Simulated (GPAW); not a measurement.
# Ag (Fm-3m) in GPAW: notebook, part 2 of 2

GPAW 26.7.0. The steps go on from the part before.

## (4) Single point, r2SCAN (volume scaled by 0.8)

Contents of Ag.cif:

```cif
data_Ag
_cell_length_a 2.68180304
_cell_length_b 2.68180304
_cell_length_c 2.68180304
_cell_angle_alpha 60.00000000
_cell_angle_beta 60.00000000
_cell_angle_gamma 60.00000000
_space_group_name_H-M_alt 'P1'
_space_group_name_Hall 'P 1'
_space_group_IT_number 1
loop_
_space_group_symop_operation_xyz
'x,y,z'
loop_
_atom_site_label
_atom_site_type_symbol
_atom_site_symmetry_multiplicity
_atom_site_Wyckoff_symbol
_atom_site_fract_x
_atom_site_fract_y
_atom_site_fract_z
_atom_site_occupancy
Ag1 Ag 1 a 0.0000000000 0.0000000000 0.0000000000 1
```

Potentials or basis: GPAW PAW data sets (gpaw-data 1.2.1), pw.

Launch:

```sh
$ OMP_NUM_THREADS=1 gpaw run Ag.cif -p 'mode=PW(600),xc=MGGA_X_R2SCAN+MGGA_C_R2SCAN,kpts={size:(11,11,11),gamma:True},occupations={name:fermi-dirac,width:0.05},nbands=18,convergence={density:1e-05,energy:1e-05},symmetry=off,maxiter=80,txt=gpaw.txt' --properties efs -w gs.gpw
```

The program printed:

```text
__  _  _
 | _ |_)|_||  |
 |__||  | ||/\| - 26.7.0

Input parameters:
  mode=PW(ecut=600.0),
  convergence={'density': 1e-05, 'energy': 1e-05},
  kpts=MonkhorstPack(size=[11, 11, 11], gamma=True),
  maxiter=80,
  nbands=18,
  occupations=Occupations(name='fermi-dirac', width=0.05),
  symmetry=Symmetry(point_group=False, time_reversal=False),
  xc=XC(name='MGGA_X_R2SCAN+MGGA_C_R2SCAN')

Diagonalizing LCAO Hamiltonian
Converting LCAO to pw mode

       Ag

Atoms  # Å, Bohr magnetons
|   | symbol |        x |        y |        z |    initial magnetic moments |
|---|--------|----------|----------|----------|-----------------------------|
| 0 |     Ag | 0.000000 | 0.000000 | 0.000000 | ( 0.0000,  0.0000,  0.0000) |

Unit cell  # Å
| periodic |        x |        y |        z |  lengths |    angles |
|----------|----------|----------|----------|----------|-----------|
|      yes | 2.681803 | 0.000000 | 0.000000 | 2.681803 | 60.000000 |
|      yes | 1.340902 | 2.322510 | 0.000000 | 2.681803 | 60.000000 |
|      yes | 1.340902 | 0.774170 | 2.189683 | 2.681803 | 60.000000 |

Number of symmetries: 1
Symmetry operations  # r_c * U_cc + t_c -> r_c
|   | kind |            matrix            |
|---|------|------------------------------|
| 0 |  E   |  1, 0, 0,  0, 1, 0,  0, 0, 1 |

BZ-sampling:
  Number of BZ points: 1331
  Number of IBZ points: 1331

  Monkhorst-Pack size: [11, 11, 11]
  Monkhorst-Pack shift: [0, 0, 0]

K-points  # in reciprocal-cell coordinates
|      |                                coordinates |     weight |
|------|--------------------------------------------|------------|
|    0 | ( -0.45454545,  -0.45454545,  -0.45454545) | 0.00075131 |
|    1 | ( -0.45454545,  -0.45454545,  -0.36363636) | 0.00075131 |
|    2 | ( -0.45454545,  -0.45454545,  -0.27272727) | 0.00075131 |
|    3 | ( -0.45454545,  -0.45454545,  -0.18181818) | 0.00075131 |
|    4 | ( -0.45454545,  -0.45454545,  -0.09090909) | 0.00075131 |
|    5 | ( -0.45454545,  -0.45454545,   0.00000000) | 0.00075131 |
|    6 | ( -0.45454545,  -0.45454545,   0.09090909) | 0.00075131 |
|    7 | ( -0.45454545,  -0.45454545,   0.18181818) | 0.00075131 |
|    8 | ( -0.45454545,  -0.45454545,   0.27272727) | 0.00075131 |
|    9 | ( -0.45454545,  -0.45454545,   0.36363636) | 0.00075131 |
|  ... |                                            |            |
| 1330 | (  0.45454545,   0.45454545,   0.45454545) | 0.00075131 |

Plane wave coefficients: 470
Cutoff: 600.0 eV

Spin-components: 1 (collinear spins)
Bands:           18
Projectors:      6
Spin-degeneracy: 2
Datatype:        complex128

Density:
  Valence electrons: 17.0
  Components: 1
  Grid points: [16 16 16]
  Charge: 0.0  # |e|

Potential:
  Grid points: [16 16 16]

species:
  Ag:
    name:    Silver
    Z:       47.0
    valence: 17
    core:    30
    charge:  0.0  # [|e|]
    compensation charges:
      type: gauss
      rc: 0.40  # [Å]
      lmax: 2
    cutoffs:
      filter: 2.35  # [Å]
      core: 2.19  # [Å]
    projectors
    | kind |    occ | energy [eV] | rcut [Å] |
    |------|--------|-------------|----------|
    |   5s |  1.000 |      -4.401 |    1.286 |
    |   4p |  6.000 |     -58.577 |    1.328 |
    |   5p |  0.000 |      -0.738 |    1.328 |
    |   4d | 10.000 |      -7.446 |    1.180 |
    |    s |        |      22.811 |    1.286 |
    |    d |        |      19.766 |    1.180 |

    Using partial waves for Ag as LCAO basis

Reference energy: -144597.826354  # eV

eigensolver:
  PPCG
  Converge bands: occupied
  niter=2

density mixing:
  MSR1-Mixer
  Pratt-step length: 0.05
  Maximum mixing coefficient: 0.75
  Old densities: 10
  SVD Regularization: 0.005
  Good broyden scale: 1.0
  Trust region scale: 1.0
  Backstep threshold: 4.0
  History deletion threshold: 6.0
  Fourier metric: weight=20.0, sigma=0.015

occupation numbers:
  Fermi-Dirac:
    width: 0.0500  # eV

poisson solver:
  ecut: 4800.0  # eV

xc functional:
  name: MGGA_X_R2SCAN+MGGA_C_R2SCAN with 2 nearest neighbor stencil

convergence criteria:
- Maximum integral of absolute [dens]ity change: 1e-05 electrons / valence electron
- Maximum [total energy] change in last 3 cyles: 1e-05 eV / valence electron
- Maximum integral of absolute [eigenst]ate change: 4e-08 eV^2 / valence electron
maximum number of iterations: 80

SCF iterations
|iter     | |      energy | eigst |  dens |
|---------|-|-------------|-------|-------|
|iter:   1| |  -20.192669 | -0.29 |       |
|iter:   2| |  -16.088512 | -1.72 | -1.29 |
|iter:   3| |  -16.045249 | -3.87 | -1.47 |
|iter:   4| |  -16.004764 | -3.75 | -1.59 |
|iter:   5| |  -16.002422 | -3.67 | -1.89 |
|iter:   6| |  -16.005319 | -3.82 | -2.40 |
|iter:   7| |  -16.004939 | -5.06 | -2.70 |
|iter:   8| |  -16.004815 | -6.34 | -3.01 |
|iter:   9| |  -16.004819c| -7.27 | -3.83 |
|iter:  10| |  -16.004819c| -8.16c| -4.35 |
|iter:  11| |  -16.004819c| -8.17c| -5.21c|

Converged in 11 steps
Energy contributions relative to reference atoms: (reference = -144597.826354)

Energy contributions:
  Kinetic:          18.833101
  Coulomb:         -16.537329
  Zero:              0.115764
  External:          0.000000
  Xc:              -18.415803
  Entropy:          -0.001104
  Spinorbit:         0.000000
  ----------------------------
  Free energy:     -16.005371
  Extrapolated:    -16.004819

dipole moment: (-16.779806, -9.687825, -6.850327)  # |e|*Ang

Fermi level: 11.939
Eigenvalues  # (at kpt = [-0.455, -0.455, -0.455])
| band index |      eig [eV] | occ [0-2] |
|------------|---------------|-----------|
|          0 |       -46.449 |     2.000 |
|          1 |       -46.110 |     2.000 |
|          2 |       -46.110 |     2.000 |
|          3 |         3.331 |     2.000 |
|          4 |         5.549 |     2.000 |
|          5 |         5.549 |     2.000 |
[... 10 lines left out ...]
|         16 |        52.389 |     0.000 |
|         17 |        52.389 |     0.000 |

No gap
No difference between direct/indirect transitions

Forces  # eV/Ang
|       x |       y |       z |
|---------|---------|---------|
| 0.00000 | 0.00000 | 0.00000 |  # Ag   0

Stress tensor  # eV/Ang^3
|         x |         y |         z |
|-----------|-----------|-----------|
| -0.308252 |  0.000001 |  0.000001 |
|  0.000001 | -0.308253 |  0.000000 |
|  0.000001 |  0.000000 | -0.308253 |

# Writing to gs.gpw (mode='')
```

What came out:

- Free energy: -16.0054 eV
- Pressure: 49.4 GPa
- Band gap on the k mesh: none (metal or under the smearing width)

Caveat: the PAW data sets were made with another functional, which shifts forces and pressure a little.

## (5) Overview

| task | level | potentials or basis | U | cell | k mesh | cutoff (eV) | smearing | maxiter | data set | U projector left unscaled | convergence | optimizer | other keys | gap on the mesh (eV) | pressure (GPa) |
| --- | --- | --- | --- | --- | --- | --- | --- | --- | --- | --- | --- | --- | --- | --- | --- |
| single point | PBE | GPAW PAW data sets (gpaw-data 1.2.1), other valence, pw | - | as given | 9 × 9 × 9 | 500 | fermi-dirac 0.01 eV | 150 | Ag 11 | - | - | - | - | none | 5.3 |
| relaxation of cell and atoms | rSCAN+U | GPAW PAW data sets (gpaw-data 1.2.1), pw | Ag d U = 8 eV | relaxed from: volume scaled by 1.08 | 9 × 9 × 9 | 600 | fermi-dirac 0.05 eV | 150 | - | no | density=1e-05 energy=1e-05 | LBFGS | - | none | 0.0 |
| single point | r2SCAN | GPAW PAW data sets (gpaw-data 1.2.1), pw | - | volume scaled by 0.8 | 11 × 11 × 11 | 600 | fermi-dirac 0.05 eV | 80 | - | - | - | - | several, not listed | none | 49.4 |

Alike in all rows: no spin polarisation.

Caveats: the PAW data sets were made with another functional, which shifts forces and pressure a little (some runs); the cutoff is short for stress and forces, so pressures can be off by a GPa or more (some runs); the real-space grid changes only in steps as the cell moves (some runs); U without spin polarisation on a metal has little footing (some runs); the U is typed as a test and isn't derived for this compound (some runs).

Total energies depend on the potentials used, so only differences within one code and one set of settings carry meaning.
